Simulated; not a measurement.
## ReSe2 under changes of volume

One of the cells (20.683 Å³/atom); the others are scaled copies at fixed shape and fractional positions:

```xyz
12
Lattice="6.6065 0.0000 0.0000 -3.2505 5.8811 0.0000 -1.7332 -1.2021 6.3880" Properties=species:S:1:pos:R:3 pbc="T T T"
Re   -1.4743    3.4930    3.2304
Re    3.0970    1.1860    3.1576
Re    1.4531    3.4964    3.2342
Re    0.1697    1.1826    3.1537
Se   -3.2875    4.8131    1.8595
Se    4.9103   -0.1341    4.5284
Se   -3.3100    2.8169    4.9698
Se    4.9327    1.8621    1.4181
Se   -0.0416    2.8296    4.9647
Se    1.6643    1.8494    1.4232
Se    0.0158    4.8131    1.8595
Se    1.6070   -0.1341    4.5284
```

* Program: an electronic-structure code
* Functional: BLYP
* Dispersion: D4
* Potentials or basis: built-in PAW
* Cutoff: 420 eV (not typed: the program's choice for these potentials)
* k mesh: 5 × 5 × 4
* Occupations: fermi-dirac, width 0.05 eV
* Spin: no spin polarisation

| volume (Å³/atom) | energy over the lowest point (meV/atom) | pressure (GPa) | gap on the mesh (eV) | largest force (eV/Å) |
| --- | --- | --- | --- | --- |
| 19.442 | 124.44 | 18.8 | 0.77 | 5.298 |
| 19.856 | 81.38 | 14.6 | 0.76 | 4.652 |
| 20.269 | 48.52 | 10.9 | 0.75 | 4.056 |
| 20.683 | ? | ? | ? | ? |
| 21.096 | 9.38 | 4.5 | 0.72 | 3.002 |
| 21.510 | 1.35 | 1.8 | 0.71 | 2.539 |
| 21.924 | 0.00 | -0.7 | 0.70 | 2.119 |

**Question.** What does the run at 20.683 Å³/atom give?

**Answer.** Energy over the lowest point 24.83 meV/atom; pressure 7.5 GPa; gap on the mesh 0.74 eV; largest force 3.507 eV/Å.

Worked out: A Birch-Murnaghan fit of order 3 (a polynomial in V^(-2/3)) to the other rows has its minimum at 21.80 Å³/atom with B0 = V·E''(V) = 127 GPa and B' = 4.5 at fixed shape and positions, which overstates the stiffness. It gives 24.82 meV/atom at 20.683 Å³/atom, against the run's 24.83, and -dE/dV = 7.5 GPa, against 7.5. A straight line through the other rows of the gap, of slope -0.606 eV per unit of ln V, gives 0.73 eV, against the run's 0.74.

Energies are extrapolated to zero smearing.

Caveats: odd divisions of the mesh miss points on the zone boundary, where band edges often lie, so the gap on the mesh can be too wide; spin-orbit coupling is left out, which moves the levels of the heavy elements; the PAW data sets come from PBE, with cores solved anew for the run's functional, which leaves a small shift of forces and pressure; forces of over 1 eV/Å show positions far from the minimum, so gaps and moduli don't describe the material at rest.

A mesh can miss the band edges.

Cost: 7 timed runs behind this (BLYP+D4 single point; inputs of 12 atoms) took 45 to 77 s of wall time each (median 68 s), on 2 threads of Arm Neoverse V1. Launch command: `dft run input.yaml --threads 2 --pin off --max-ram 5120MiB --backend cpu --events-out ev --progress --plain --runs-dir out`. The hosts were shared, and the program was a development build.
